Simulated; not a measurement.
Set up this calculation, as the native input.

| Quantity | Value |
| --- | --- |
| Task | band structure |
| Functional | r2SCAN |
| Potentials or basis | all-electron LAPW, scalar-relativistic |
| Cutoff | 283 eV (chosen from the basis error) |
| Basis error allowed | 0.002 eV/atom |
| k mesh | 8 × 8 × 8 |
| Occupations | fermi-dirac, width 0.05 eV |
| Spin | collinear spin, ferromagnetic start |
| Starting moments | [1.0, 1.0, 1.0, 0.0] μB |

Crystal: SiNi3.

```
Ni Si
1.0
     3.54200    0.00000    0.00000
     0.00000    3.54200    0.00000
     0.00000    0.00000    3.54200
Ni Si
3 1
Direct
  0.50000 0.50000 0.00000
  0.50000 0.00000 0.50000
  0.00000 0.50000 0.50000
  0.00000 0.00000 0.00000
```

The input as run:

input.yaml

```yaml
crystal:
  lattice:
    - [3.542, 0.0, 0.0]
    - [0.0, 3.542, 0.0]
    - [0.0, 0.0, 3.542]
  atoms:
    - { symbol: Ni, position: [0.5, 0.5, 0.0], spin: 1.0 }
    - { symbol: Ni, position: [0.5, 0.0, 0.5], spin: 1.0 }
    - { symbol: Ni, position: [0.0, 0.5, 0.5], spin: 1.0 }
    - { symbol: Si, position: [0.0, 0.0, 0.0] }
kpoints:
  mp_grid: { grid: [8, 8, 8] }
  band_path:
    path:
      - [0.0, 0.0, 0.0]
      - [0.0, 0.5, 0.0]
      - [0.5, 0.5, 0.0]
      - [0.0, 0.0, 0.0]
      - [0.5, 0.5, 0.5]
      - [0.0, 0.5, 0.0]
    npoints: 12
scf:
  occupations: { method: fermi_dirac, width: 0.05 }
hamiltonian:
  xc: r2scan
  pseudopotentials: { kind: all_electron, lapw: { basis_error: 0.002 } }
magnetization:
  spin_polarized: true
output:
  forces: true
  stress: true
  eigenvalues: true
```

Potentials or basis: all-electron LAPW, scalar-relativistic.

Run with:

```bash
$ dft run input.yaml --threads 4 --pin off --max-ram 12288MiB --backend cpu --events-out ev --progress --plain --runs-dir out
```

It gave:

```
Pressure                : -13.6 GPa
Band gap along the path : none (metal or under the smearing width)
Net moment              : 0.18 μB per cell
Absolute moment         : 0.29 μB per cell
Site moments            : Ni +0.07; Si -0.01 μB
```

Caveat: the starting moments weren't kept.

It took 27 s on 4 threads of Intel(R) Xeon(R) Platinum 8488C (Sapphire Rapids), on a shared host, peak memory 0.97 GiB.
